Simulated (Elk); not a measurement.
# TbZn: computed DOS

```
CELL_PARAMETERS angstrom
3.56257 0.00000 0.00000
0.00000 3.56257 0.00000
0.00000 0.00000 3.56257
ATOMIC_POSITIONS crystal
Tb 0.00000 0.00000 0.00000
Zn 0.50000 0.50000 0.50000
```

Structure from Materials Project entry mp-836 (possibly hypothetical), not relaxed further.

Semilocal functionals without a Hubbard term describe localised f shells poorly; where the shell is localised, the real material differs.

Runs of this kind can end on a higher state of the open shell or of the magnetic order, so this needn't be the ground state of the method.

No spin–orbit coupling, which matters for the heavy atoms here.

Theory: DFT, PBE, all-electron APW+lo, Dirac cores, scalar-relativistic bands (Elk 11.2.3 with local patches).

Numerical set-up: a Γ-centred 9×9×9 k mesh, Fermi–Dirac smearing of 0.0816 eV, R·Kmax = 8 on the mean sphere radius, lmax = 10, spin-polarised from start moments Tb1 up, ending with a cell moment of 6.07 μB; no run of a second program bears this one out, and levels, gaps and moments can depend on Elk's basis and start.

States per eV and cell, averaged over 0.4 eV, from -7.4 to 5.9 eV, with energies (bin centres) from the Fermi level; empty bins are left out. The partial columns, the largest 3 alone, are parts inside the muffin-tin spheres by angular momentum, or the part between the spheres (interstitial), summed over atoms of an element and both spins.

```tsv
E (eV)	spin-up	spin-down	Tb f	Zn d	interstitial
-7.4	1.93	1.60	0.00	3.35	0.14
-7.0	8.64	8.59	0.02	16.50	0.57
-6.6	2.52	2.84	0.01	5.08	0.20
-6.2	0.11	0.09	0.00	0.01	0.10
-5.8	0.15	0.12	0.00	0.01	0.14
-5.4	0.20	0.16	0.00	0.01	0.18
-5.0	0.28	0.20	0.03	0.01	0.23
-4.7	0.66	0.28	0.22	0.02	0.34
-4.3	6.19	0.54	5.58	0.04	0.54
-3.9	9.60	0.70	9.05	0.05	0.59
-3.5	3.30	0.29	3.05	0.02	0.25
-3.1	0.13	0.11	0.02	0.00	0.10
-2.7	0.14	0.07	0.01	0.00	0.11
-2.3	0.18	0.12	0.01	0.01	0.16
-2.0	0.32	0.18	0.01	0.01	0.27
-1.6	0.72	0.37	0.03	0.02	0.56
-1.2	0.85	0.88	0.09	0.03	0.86
-0.8	0.57	0.95	0.19	0.03	0.69
-0.4	0.65	1.37	0.84	0.03	0.59
0.0	1.07	4.86	4.39	0.05	0.76
0.4	0.66	8.11	7.36	0.03	0.69
0.7	0.28	5.63	4.52	0.04	0.66
1.1	0.90	0.78	0.25	0.03	0.59
1.5	1.07	0.23	0.03	0.03	0.50
1.9	0.90	0.82	0.07	0.03	0.63
2.3	0.89	1.29	0.11	0.04	0.78
2.7	0.71	1.00	0.07	0.04	0.61
3.1	1.02	0.82	0.05	0.05	0.64
3.4	0.92	0.62	0.04	0.05	0.51
3.8	0.52	0.83	0.03	0.05	0.43
4.2	0.57	0.97	0.03	0.06	0.48
4.6	0.50	0.55	0.02	0.04	0.32
5.0	0.41	0.59	0.02	0.03	0.31
5.4	0.49	0.56	0.03	0.03	0.30
5.8	0.85	0.46	0.03	0.02	0.32
```

Problem. Which of the resolved shells contributes most within 0.3 eV of the Fermi level?

Solution. Tb f, with 79 % of all states there; Tb d follows with 6 %.

Problem. Where is the centre of the filled Tb f states between -15 eV and the top of the filled states?

Solution. -3.39 eV from the Fermi level.

The Elk run behind this (2 atoms in its input) took 4 min (wall time) on one thread (processor not recorded).
